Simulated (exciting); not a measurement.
ZnPt: single point with PBE

The system is ZnPt.

```xyz
2
Lattice="2.8640 0.0000 0.0000 0.0000 2.8640 0.0000 0.0000 0.0000 3.5100" Properties=species:S:1:pos:R:3 pbc="T T T"
Pt    0.0000    0.0000    0.0000
Zn    1.4320    1.4320    1.7550
```

```
Program                                  : exciting sodium
Task                                     : single point
Functional                               : PBE
Potentials or basis                      : all-electron LAPW+lo, shipped species files, valence relativity iora*
rgkmax                                   : 9
k mesh                                   : 9 × 9 × 8
Occupations                              : gaussian, width 0.1 eV
Spin                                     : no spin polarisation
outputlevel                              : normal
gmaxvr (cutoff of density and potential) : 14 1/bohr
lmaxapw (and lmaxmat)                    : 10
lmaxvr                                   : 8
nempty                                   : 14
Valence relativity                       : iora*
epsengy                                  : 1e-05 Ha
epspot                                   : 1e-05 Ha
maxscl                                   : 60
Muffin-tin radii                         : Pt 2.3, Zn 2.0 bohr
```

```yaml
Band_gap_on_the_k_mesh: none (metal or under the smearing width)
All_electrons_inside_the_program's_atomic_spheres: Pt 75.81; Zn 28.13 (radii Pt 2.3, Zn 2.0 bohr)
Density_of_states_at_the_Fermi_level: 0.43 states/eV per cell
```

Levels at points of the mesh, in eV from the Fermi level:
```csv
k point,band 20,band 21,band 22,band 23,band 24,band 25,band 26,band 27,band 28,band 29
"(0.00, 0.00, 0.00)",-4.60,-4.00,-1.54,-1.54,-0.97,2.44,8.35,8.35,8.90,15.45
"(0.00, 0.00, 0.50)",-5.93,-4.93,-2.43,-2.43,-1.94,-1.04,12.49,13.76,13.76,14.04
```

Run time: 7 min on 1 thread of Arm Neoverse V2 (shared host), peak memory 0.13 GiB.

Caveat: the log's total energy holds no entropy term; the free energy is that total less TS from the occupations. The run has no spin-orbit coupling, so splittings on Pt are missing.
